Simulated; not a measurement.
## RbCl: levels along high-symmetry lines

```
Rb Cl
1.0
     3.93597    0.00000    0.00000
     0.00000    3.93597    0.00000
     0.00000    0.00000    3.93597
Rb Cl
1 1
Direct
  0.00000 0.00000 0.00000
  0.50000 0.50000 0.50000
```

Atoms are numbered in the order listed.

Structure from Materials Project entry mp-23299 (possibly hypothetical), not relaxed further.

These are results of DFT, PBE, all-electron LAPW, Dirac equation with spin-orbit coupling, not measurements.

Settings: a Γ-centred 6×6×6 k mesh, Fermi–Dirac smearing of 0.03 eV, basis error target 1 meV/atom, no spin polarisation.

Points in fractions of the reciprocal vectors of this cell: Γ (0, 0, 0), X (0, 0.5, 0), M (0.5, 0.5, 0), R (0.5, 0.5, 0.5). The path joins them by straight lines in the order Γ–X–M–Γ–R–X–R–M; legs that retrace an earlier one aren't tabulated. Energies are in eV from the top of the valence band.

**Question.** List the levels at X between -8 and 6 eV.

**Answer.** -1.52 (×2), -0.24 (×2), -0.16 (×2).

**Question.** List the levels at Γ between -8 and 6 eV.

**Answer.** -0.19 (×2), -0.05 (×4), 4.97 (×2).

**Question.** List the levels at M between -8 and 6 eV.

**Answer.** -0.85 (×2), -0.82 (×2), 0.00 (×2).

**Question.** What is the band gap?

**Answer.** 4.97 eV, indirect from M (0.5, 0.5, 0) to Γ (the direct gap is only 0.05 eV larger).

Kohn–Sham gaps of semilocal functionals usually fall short of measured ones.

The run behind this (2 atoms in its input) took 44 s (wall time) on one thread (processor not recorded). Command: `dft run input.yaml --threads 1 --pin off --max-ram 2048MiB --backend cpu --events-out ev --progress --plain --runs-dir out`. The program was a development build.
